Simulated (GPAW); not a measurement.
Crystal: CdTe.

```
CELL_PARAMETERS angstrom
0.00000 3.20500 3.20500
3.20500 0.00000 3.20500
3.20500 3.20500 0.00000
ATOMIC_POSITIONS crystal
Te 0.75000 0.75000 0.75000
Cd 0.00000 0.00000 0.00000
```

| Property | Result |
| --- | --- |
| Program | GPAW 26.7.0 |
| Task | relaxation of cell and atoms |
| Functional | BLYP |
| Dispersion | D4 |
| Potentials or basis | PAW data sets generated in the run's folder for this functional |
| Cutoff | 600 eV |
| Basis | pw |
| k mesh | 7 × 7 × 7 |
| Occupations | fermi-dirac, width 0.05 eV |
| Spin | no spin polarisation |

At the start: pressure 2.5 GPa; volume 32.92 Å³/atom.

Q: Where does the relaxation end?

A: Over 3 steps the energy falls by 14.2 meV/atom and the volume is 34.71 Å³/atom (+5.4 %); space group F-43m (No. 216, to 0.05 Å).

The path:
```csv
step,energy change (eV),largest force (eV/Å),pressure (GPa),volume (Å³)
1,0.0000,0.0000,2.50,65.84
2,-0.0102,0.0000,1.96,66.57
3,-0.0284,0.0000,0.13,69.43
```

Final structure:
```xyz
2
Lattice="0.0000 3.2621 3.2621 3.2621 0.0000 3.2621 3.2621 3.2621 0.0000" Properties=species:S:1:pos:R:3 pbc="T T T"
Te    4.8932    4.8932    4.8932
Cd    0.0000    0.0000    0.0000
```

Caveat: the real-space grid changes only in steps as the cell moves.

The BLYP+D4 cell relaxation behind this (2 atoms in its input) took 73 s of wall time on one thread of Arm Neoverse V2. The host was shared, so the time is rough.
